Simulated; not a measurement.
# ThP: equation of state

The task here is to estimate one member of a computed series from the others.

Program: an electronic-structure code. Level of theory: DFT PBEsol, scalar-relativistic. These are calculated values, not measurements.

### The starting structure

The structure is cubic, space group Fm-3m (No. 225). Conventional cell: a = 5.867 Å, b = 5.867 Å, c = 5.867 Å, α = 90.00°, β = 90.00°, γ = 90.00°. Around Th (site symmetry m-3m) lie 6 P at 2.93 Å. Around P (site symmetry m-3m) lie 6 Th at 2.93 Å.

Coordinates:

```cif
data_structure
_symmetry_space_group_name_H-M 'Fm-3m'
_symmetry_Int_Tables_number 225
_cell_length_a 5.8674
_cell_length_b 5.8674
_cell_length_c 5.8674
_cell_angle_alpha 90.000
_cell_angle_beta 90.000
_cell_angle_gamma 90.000
_cell_volume 202.00
loop_
_atom_site_label
_atom_site_type_symbol
_atom_site_symmetry_multiplicity
_atom_site_Wyckoff_symbol
_atom_site_fract_x
_atom_site_fract_y
_atom_site_fract_z
_atom_site_occupancy
Th1 Th 4 b 0.50000 0.00000 0.00000 1
P1 P 4 a 0.00000 0.00000 0.00000 1
```

The file gives the conventional cell by its symmetry; the runs use the cell typed in the input.

The cell is one relaxed in the Materials Project, used as it stands.

Atoms are numbered in the order of the input: Th1, P2.

Set-up of the first run:

File input.yaml:

```yaml
crystal:
  lattice:
    - [0.0, 2.8940657024, 2.8940657024]
    - [2.8940657024, 0.0, 2.8940657024]
    - [2.8940657024, 2.8940657024, 0.0]
  atoms:
    - { symbol: Th, position: [0.5, 0.5, 0.5] }
    - { symbol: P, position: [0.0, 0.0, 0.0] }
kpoints:
  mp_grid: { grid: [11, 11, 11] }
scf:
  occupations: { method: fermi_dirac, width: 0.08 }
hamiltonian:
  xc: pbesol
  pseudopotentials: { kind: all_electron, lapw: { basis_error: 0.0005 } }
output:
  forces: true
  stress: true
  eigenvalues: true
```

Steps of the session up to this table: Volume × 0.96, LAPW; Volume × 0.96, PAW; Volume × 0.96, crystal datasets; Volume × 0.98, LAPW; Volume × 0.98, PAW; Volume × 1.02, LAPW; Volume × 1.02, PAW; Volume × 1.04, LAPW; Volume × 1.04, PAW; Volume × 1.04, crystal datasets.

One of the session's tables, all rows but one given; the rest of the session is left out.

| method | volume (Å³/atom) | pressure (GPa) |
| --- | --- | --- |
| LAPW | 24.240 | 0.93 |
| LAPW | 24.745 | -1.53 |
| LAPW | 25.250 | -3.73 |
| LAPW | 25.755 | -5.71 |
| LAPW | 26.260 | -7.49 |
| PAW | 24.240 | 0.88 |
| PAW | 24.745 | -1.58 |
| PAW | 25.250 | ? |
| PAW | 25.755 | -5.76 |
| PAW | 26.260 | -7.53 |
| crystal datasets | 24.240 | 0.93 |
| crystal datasets | 25.250 | -3.73 |
| crystal datasets | 26.260 | -7.49 |

**Question.** Estimate the row for PAW, 25.250.

The run gave: pressure (GPa): -3.79. In the column «pressure (GPa)» it lies between LAPW, 25.755 (-5.71) and LAPW, 25.250 (-3.73).

Limits of these values: Warnings in the runs' records: gradients without spin orbit, crystal datasets made.

Timing: 13 timed runs behind this (inputs of 2 atoms) needed 3.4 to 17 s of wall time each (median 8 s), on one thread (processor not recorded). The program was a development build.
